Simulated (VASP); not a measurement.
Runs of VASP 6.6.1 on Si. It takes space group Fd-3m (No. 227, cubic). Conventional cell: a = 5.427 Å, b = 5.427 Å, c = 5.427 Å, α = 90.00°, β = 90.00°, γ = 90.00°. Si (site symmetry -43m) is surrounded by 4 Si at 2.35 Å. 

```tsv
task	level	potentials or basis	cell	cutoff (eV)	gap on the mesh (eV)	pressure (GPa)
relaxation of cell and atoms	PBEsol	VASP PAW PBE potentials, release 64 (Si)	relaxed	600	0.47	0.0
band structure	LDA	VASP PAW LDA potentials, release 64 (Si)	Fd-3m, 20.08 Å³/atom	520	(a)	-1.7
band structure	r2SCAN	VASP PAW PBE potentials, release 64 (Si)	Fd-3m, 20.08 Å³/atom	520	(b)	0.2
band structure	TB-mBJ	VASP PAW PBE potentials, release 64 (Si)	Fd-3m, 20.08 Å³/atom	520	1.27	-
```

Alike in all rows: no spin polarisation; k mesh 10 × 10 × 10; smearing gaussian 0.03 eV.

Q: Estimate the missing entries.

A: (a) 0.48; (b) 0.79.

Caveats: the PAW data sets were made with another functional, which shifts forces and pressure a little (some runs).

A k mesh can miss the band edges.

Runs at the PBE level aren't shown here.

Wall times with 2 atoms in the input: PBEsol cell relaxation, 9.5 s; LDA band structure, 39 s; TB-mBJ band structure, 58 s; r2SCAN band structure, 2.7 min. They ran on one MPI rank of Intel Xeon 6975P-C (Granite Rapids). This isn't a like-for-like benchmark. The hosts were shared with other jobs, which can slow a run.
